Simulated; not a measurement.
InGaP₂: a faulty run and its cure

Intended: InGaP₂, PBEsol, plane waves and PAW. The input:

```yaml
crystal:
  lattice:
    - [2.0273717651, 1.1705036343, 6.6343427726]
    - [-2.0273717651, 1.1705036343, 6.6343427726]
    - [0.0, -2.3410072687, 6.6343427726]
  atoms:
    - { symbol: In, position: [0.500247, 0.500247, 0.500247] }
    - { symbol: Ga, position: [0.000219, 0.000219, 0.000219] }
    - { symbol: P, position: [0.629958, 0.629958, 0.629958] }
basis:
  ecutwfc: 420
kpoints:
  mp_grid: { grid: [12, 12, 12] }
hamiltonian:
  xc: pbesol
scf:
  occupations: { method: fixed }
output:
  forces: true
  stress: true
  eigenvalues: true
```

Command:

```bash
dft run input.yaml --threads 1 --pin off --max-ram 2560MiB --backend cpu --events-out ev --progress --plain --runs-dir out
```

From the log:

```text
Error: inconsistent input (scf.occupations.method, magnetization): a σ = 0 step fill (method: fixed, or a smearing width below the step floor) cannot realise an odd electron count (31) without a locked total moment — the per-k integer fill puts the same N_el/2 bands in each spin channel …
```

Task: What is the cause?
A. Two atoms' positions swapped
B. A relaxation cut at too few steps
C. An atom left out of the cell, with fixed occupations
D. A cutoff far under the potentials' need
E. No empty bands beside a smearing

Result: C. The atom list is one short of the formula. What is left is another system, which needn't have the even electron count and the gap that fixed occupations assume. The cure is the whole cell.

Mended input, as a difference:

```diff
 crystal:
   atoms:
+    - { symbol: P, position: [0.119575, 0.119575, 0.119575] }
 scf:
-  occupations: { method: fixed }
+  occupations: { method: gaussian, width: 0.02 }
```

With the mended input the run converges and gives a largest force of 0.057 eV/Å, a pressure of -2.60 GPa.

Time of the mended run: 27 s on 1 thread of Intel(R) Xeon(R) 6975P-C (Granite Rapids), on a shared host, peak memory 0.61 GiB.